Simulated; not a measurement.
Density of states of SrGaSiH

Space group P3m1 (No. 156). a = 4.188 Å, b = 4.188 Å, c = 5.003 Å, α = 90.00°, β = 90.00°, γ = 120.00°
```tsv
atom	site	symmetry	x	y	z
Sr	1a	3m.	0.0000	0.0000	0.0000
Ga	1c	3m.	0.6667	0.3333	0.5494
Si	1b	3m.	0.3333	0.6667	0.4444
H	1c	3m.	0.6667	0.3333	0.9031
```

The runs use the primitive cell with vectors (4.188, 0.000, 0.000), (-2.094, 3.627, 0.000), (0.000, 0.000, 5.003) Å, to which the k mesh refers.

The cell is COD entry 4124020, as deposited and not checked against the literature; nothing was relaxed.

The calculation used an electronic-structure code, DFT, PBEsol, all-electron LAPW, scalar-relativistic.

Numerical set-up: a Γ-centred 7×7×5 k mesh, Fermi–Dirac smearing of 0.02 eV, basis error target 0.5 meV/atom, no spin polarisation.

States per eV and cell, averaged over 0.6 eV, from -9.5 to 2.3 eV, with energies (bin centres) from the valence-band top; empty bins are left out. The partial columns, the largest 4 alone, are projections on Löwdin-orthogonalised atomic shells (those that the program's projection atoms carry: the occupied ones and, for some elements, an empty d or f shell; other empty shells have no column), summed over atoms of an element. Weights on diffuse s and p shells depend on that basis and aren't pure angular character.

```json
{"E (eV)": "-9.3", "total": "0.77", "Si 3p": "0.05", "Ga 4p": "0.07", "Si 3s": "0.26", "Ga 4s": "0.26"}
{"E (eV)": "-8.7", "total": "0.89", "Si 3p": "0.08", "Ga 4p": "0.12", "Si 3s": "0.29", "Ga 4s": "0.28"}
{"E (eV)": "-8.1", "total": "1.19", "Si 3p": "0.13", "Ga 4p": "0.16", "Si 3s": "0.37", "Ga 4s": "0.38"}
{"E (eV)": "-7.5", "total": "0.26", "Si 3p": "0.03", "Ga 4p": "0.04", "Si 3s": "0.08", "Ga 4s": "0.08"}
{"E (eV)": "-6.9", "total": "0.42", "Si 3p": "0.05", "Ga 4p": "0.10", "Si 3s": "0.13", "Ga 4s": "0.08"}
{"E (eV)": "-6.3", "total": "1.16", "Si 3p": "0.15", "Ga 4p": "0.27", "Si 3s": "0.32", "Ga 4s": "0.19"}
{"E (eV)": "-5.7", "total": "1.24", "Si 3p": "0.11", "Ga 4p": "0.32", "Si 3s": "0.25", "Ga 4s": "0.11"}
{"E (eV)": "-5.1", "total": "0.47", "Si 3p": "0.03", "Ga 4p": "0.12", "Si 3s": "0.10", "Ga 4s": "0.02"}
{"E (eV)": "-4.5", "total": "0.06", "Si 3p": "0.01", "Ga 4p": "0.02", "Si 3s": "0.01", "Ga 4s": "0.00"}
{"E (eV)": "-3.9", "total": "1.50", "Si 3p": "0.39", "Ga 4p": "0.51", "Si 3s": "0.03", "Ga 4s": "0.08"}
{"E (eV)": "-3.3", "total": "1.38", "Si 3p": "0.46", "Ga 4p": "0.46", "Si 3s": "0.04", "Ga 4s": "0.09"}
{"E (eV)": "-2.7", "total": "1.22", "Si 3p": "0.52", "Ga 4p": "0.45", "Si 3s": "0.03", "Ga 4s": "0.07"}
{"E (eV)": "-2.1", "total": "1.38", "Si 3p": "0.68", "Ga 4p": "0.52", "Si 3s": "0.03", "Ga 4s": "0.06"}
{"E (eV)": "-1.5", "total": "1.95", "Si 3p": "1.22", "Ga 4p": "0.36", "Si 3s": "0.04", "Ga 4s": "0.03"}
{"E (eV)": "-0.9", "total": "2.41", "Si 3p": "1.53", "Ga 4p": "0.29", "Si 3s": "0.03", "Ga 4s": "0.03"}
{"E (eV)": "-0.3", "total": "0.14", "Si 3p": "0.08", "Ga 4p": "0.02", "Si 3s": "0.00", "Ga 4s": "0.00"}
{"E (eV)": "0.3", "total": "0.03", "Si 3p": "0.00", "Ga 4p": "0.01", "Si 3s": "0.00", "Ga 4s": "0.00"}
{"E (eV)": "0.9", "total": "0.62", "Si 3p": "0.07", "Ga 4p": "0.19", "Si 3s": "0.06", "Ga 4s": "0.06"}
{"E (eV)": "1.5", "total": "1.90", "Si 3p": "0.27", "Ga 4p": "0.47", "Si 3s": "0.17", "Ga 4s": "0.23"}
{"E (eV)": "2.1", "total": "2.29", "Si 3p": "0.34", "Ga 4p": "0.42", "Si 3s": "0.14", "Ga 4s": "0.24"}
```

Task: Which of the resolved shells contributes most in the top eV of the valence band?

Result: Si 3p, with 61 % of all states there; Ga 4p follows with 14 %.

Time and hardware: the run behind this (4 atoms in its input) took 2.2 min of wall time on one thread of AMD EPYC 7R43 (Zen 3), with a peak memory of 0.52 GiB. Launch command: `dft run input.yaml --threads 1 --pin off --max-ram 4096MiB --backend cpu --events-out ev --progress --plain --runs-dir out`. The host was shared, and the program was a development build.
